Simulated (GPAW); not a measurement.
A run of GPAW 26.7.0 is set up as follows.

The input run.py:

```python
from ase import Atoms
from ase.dft.bandgap import bandgap
from ase.io import write
from ase.units import GPa
from gpaw import GPAW, PW

atoms = Atoms(['Ge', 'Ge', 'S', 'S', 'S', 'S'],
              cell=[[3.48734955, 0.0, 0.0],
                    [0.0, 3.48734955, 0.0],
                    [0.0, 0.0, 11.38042621]],
              scaled_positions=[[0.494374, 0.501887, -0.001662],
                                [-0.000748, -0.017576, 0.503025],
                                [0.502651, 0.005402, 0.125941],
                                [0.497693, 0.00793, 0.626225],
                                [-0.00618, 0.496433, 0.375953],
                                [-0.005295, 0.512761, 0.877975]],
              pbc=True)

calc = GPAW(mode=PW(600),
            xc='PBE',
            kpts={'size': (8, 8, 3), 'gamma': True},
            occupations={'name': 'fermi-dirac', 'width': 0.05},
            nbands=30,
            convergence={'density': 1e-05, 'energy': 1e-05},
            maxiter=150,
            txt='gpaw.txt')
atoms.calc = calc
energy = atoms.get_potential_energy()
forces = atoms.get_forces()
stress = atoms.get_stress()
calc.write('gs.gpw')
write('result.traj', atoms)
print(f'Energy: {energy:.6f} eV')
print('Forces (eV/A):')
print(forces.round(4))
print('Stress (GPa):', (stress / GPa).round(3))
print('Fermi level:', round(calc.get_fermi_level(), 4), 'eV')
print(f'Gap: {bandgap(calc)[0]:.4f} eV, direct: {bandgap(calc, direct=True)[0]:.4f} eV')
```

Potentials or basis: GPAW PAW data sets (gpaw-data 1.2.1), pw.

Command:

```console
$ OMP_NUM_THREADS=1 python run.py
```

Task: What does it give for the band gap on the k mesh?

Result: 0.94 eV, indirect (least direct gap 1.24 eV).

Task: What does it give for the largest force?

Result: 1.099 eV/Å.

Task: Predict the pressure.

Result: 2.2 GPa.

Forces in eV/Å, atoms in the order of the input:
```
Ge   0.034  0.096  1.094
Ge  -0.064  0.418 -0.523
S   -0.046 -0.077 -0.240
S    0.039 -0.062  0.372
S    0.027 -0.352  0.148
S    0.011 -0.023 -0.851
```

Caveat: an odd mesh through Γ misses points on the zone boundary, where band edges often lie.

The PBE single point behind this (6 atoms in its input) took 4.2 min of wall time on one thread of Intel Xeon Platinum 8259CL (Skylake/Cascade Lake). The host was shared, so the time is rough.
